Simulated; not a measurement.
**Nb$_{2}$C: enthalpy against pressure**

Nb$_{2}$C, P-3m1, a = 3.110 Å, c = 4.947 Å. The structure is a Materials Project entry; whether it is the stable form wasn't checked. The program: PBEsol, PAW, 420 eV, Γ-centred 15×15×8 mesh on 3 atoms, Gaussian smearing 0.10 eV; no spin polarisation. Cell and atoms are relaxed at each pressure, and no other structure is tried, so the rows at high pressure may lie past a change of phase. y is the enthalpy over the state at zero pressure; there V0 = 13.812 Å³/atom. The pressures are the targets, met within 0.04 GPa.

| P (GPa) | y (eV/atom) |
| --- | --- |
| -1.0 | -0.0864 |
| 0.0 | 0.0000 |
| 1.0 | 0.0860 |
| 4.0 | 0.3420 |
| 12.0 | ? |
| 25.0 | 2.0567 |
| 50.0 | 3.9596 |
| 90.0 | 6.7755 |

**Question.** Fit y = c1 P + c2 P² + c3 P³ to the other rows, say what c1 and c2 mean, and predict the missing value.

**Answer.** Least squares on the rows shown. y = 0.085885 P − 0.00015408 P² + 4.0320×10⁻⁷ P³. Since dH/dP = V, c1 is V0: 0.085885 eV/GPa × 160.2 = 13.759 Å³ against 13.812; c2 = −V0/(2B0) gives B0 = 279 GPa, where a Birch–Murnaghan fit to the volumes of the same runs (not shown) gives 235 GPa: a cubic over this range folds the higher terms into c2. At P = 12.0 the fit asked for gives 1.0091 eV/atom. The run gave 1.0101 eV/atom, so the fit is 0.0010 eV/atom too low, 0.015 % of the span of the series, against an rms of 0.0005 eV/atom on the fitted rows. With a term in P⁴ added, a fit to the same known rows predicts 1.0102 eV/atom, so most of the miss is curvature that the known rows already hold.

The mesh isn't the same in all rows (15×15×8, 18×18×10).

Cost: 8 of the runs behind this (inputs of 3 atoms) needed 74 s to 2.4 min of wall time each (median 79 s), on one thread (processor not recorded). Among them: PBEsol cell relaxation, 79 s. Launch command: `dft run input.yaml --threads 1 --pin off --max-ram 1331MiB --backend cpu --events-out ev --progress --plain --runs-dir out`. The program was a development build.
